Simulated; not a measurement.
Runs of the program on ZrSeS. It takes space group P3m1 (No. 156, trigonal). Conventional cell: a = 3.750 Å, b = 3.750 Å, c = 6.235 Å, α = 90.00°, β = 90.00°, γ = 120.00°. Around Zr (site symmetry 3m) lie 3 S at 2.57 Å and 3 Se at 2.70 Å. Se (site symmetry 3m) has 3 Zr at 2.70 Å as nearest neighbours. S (site symmetry 3m) is surrounded by 3 Zr at 2.57 Å. The cell comes from a database or a generator and needn't be the stable form of this composition.

```csv
potentials or basis,cutoff (eV),basis error allowed,gap on the mesh (eV),pressure (GPa),largest force (eV/Å)
"all-electron LAPW, scalar-relativistic",213,0.002 eV/atom,0.65,-2.4,0.18
"all-electron LAPW, non-relativistic",213,0.002 eV/atom,0.57,(a),0.15
"all-electron LAPW, inner shells corrected to Dirac's equation",213,0.002 eV/atom,0.65,-2.4,0.18
all-electron PAW datasets made for the crystal,320,-,0.65,-2.4,0.18
```

Alike in all rows: task band structure; level PBEsol; no spin polarisation; cell as given; k mesh 8 × 8 × 5; smearing fermi-dirac 0.05 eV.

Estimate the missing entries.

(a) -2.0.

Caveats: this functional lacks dispersion, which binds the layers, so the pressure and a relaxed spacing across them are unreliable; relativity is left out, which matters for the heavier elements (some runs).

A k mesh can miss the band edges, and the runs leave out spin-orbit coupling on Se, Zr.

The runs don't all hold the same shells in valence.

Run times: 4 timed runs behind this (PBEsol band structure; inputs of 3 atoms) took 17 to 19 s of wall time each, on 2 threads of Arm Neoverse V2. Launch command: `dft run input.yaml --threads 2 --pin off --max-ram 8192MiB --backend cpu --events-out ev --progress --plain --runs-dir out`. The hosts were shared, so the times are rough. The program was a development build.
